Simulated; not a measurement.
## Li2O: do the settings matter for the field gradients?

Cell: a Materials Project structure (computed, not necessarily an observed phase), atoms as given.

Space group Pnma (No. 62); a = 5.0446, b = 3.0809, c = 5.8165 Å.

```csv
site,Wyckoff,site symmetry,x,y,z
Li1,4c,.m.,0.0115,0.2500,0.1593
Li2,4c,.m.,0.1411,0.2500,0.5798
O,4c,.m.,0.2465,0.7500,0.3996
```

One atom of each set is listed.

Reference run. Method: Kohn–Sham DFT, PBE, plane waves and PAW, scalar-relativistic, 420 eV cutoff, Γ-centred 4×7×4 k-points, Fermi–Dirac smearing 0.02 eV.

Q: The input is changed as follows: `scf.occupations.width`: 0.02 → 0.05; `basis.ecutwfc`: not typed → 550 eV. What happens to V_zz (10²¹ V/m²) and η?

A: 

```json
{"site": "Li1", "V_zz reference": "0.13", "η reference": "0.49", "V_zz changed": "0.14", "η changed": "0.47"}
{"site": "Li2", "V_zz reference": "-0.094", "η reference": "0.07", "V_zz changed": "-0.096", "η changed": "0.08"}
{"site": "O", "V_zz reference": "0.40", "η reference": "0.52", "V_zz changed": "0.40", "η changed": "0.53"}
```

No V_zz moves by more than 0.01. The gap of 5.8 eV is far wider than the smearing, so the levels stay full or empty whatever the smearing's form; with a small gap this would fail. SCF iterations: 6 and 6.

On the reference run: With these PAW files V_zz is typically within 2 to 3 % of all-electron values, but misses above 10 % occur on Li.

Of two timed runs behind this (inputs of 12 atoms), the shorter took 7.3 s of wall time and the longer 11 s, on one thread of Arm Neoverse V2. Launch command: `dft run input.yaml --threads 1 --pin off --max-ram 2560MiB --backend cpu --events-out ev --progress --plain --runs-dir out`. The hosts were shared, and the program was a development build.
